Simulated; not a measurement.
A crystal relaxed with r2SCAN in a plane-wave code has space group I4/mcm (No. 140) and a = 5.518 Å, c = 7.827 Å.

```tsv
atom	site	x	y	z
Xx	4b	0.0000	0.5000	0.2500
Ti	4c	0.0000	0.0000	0.0000
O	8h	0.2669	0.7669	0.0000
O	4a	0.5000	0.5000	0.2500
```

With r2SCAN the gap is 2.31 eV and direct, at Γ. The HSE06 gap is direct at Γ: 3.39 eV. Meshes: r2SCAN 6×6×6, HSE06 4×4×4.

Q: Which element is Xx?
A. Mg
B. Sr
C. Ba
D. Be

A: B. Xx is Sr: SrTiO3 (I4/mcm) from a database structure. Sr has 12 O at 2.67–2.86 Å; Ti has 6 O at 1.96 Å; O has 2 Ti at 1.96 Å and 4 Sr at 2.67–2.86 Å; O has 2 Ti at 1.96 Å and 4 Sr at 2.76 Å.

No spin polarisation and no zero-point or thermal motion.

The meshes of the hybrids are coarse, so their gaps aren't converged to the digits shown.

Time and hardware: 6 timed runs behind this (inputs of 10 atoms) needed 8.6 s to 2.2 min of wall time each (median 31 s), on 4 threads of Arm Neoverse V1. The hosts were shared, so the times are rough. The program was a development build.
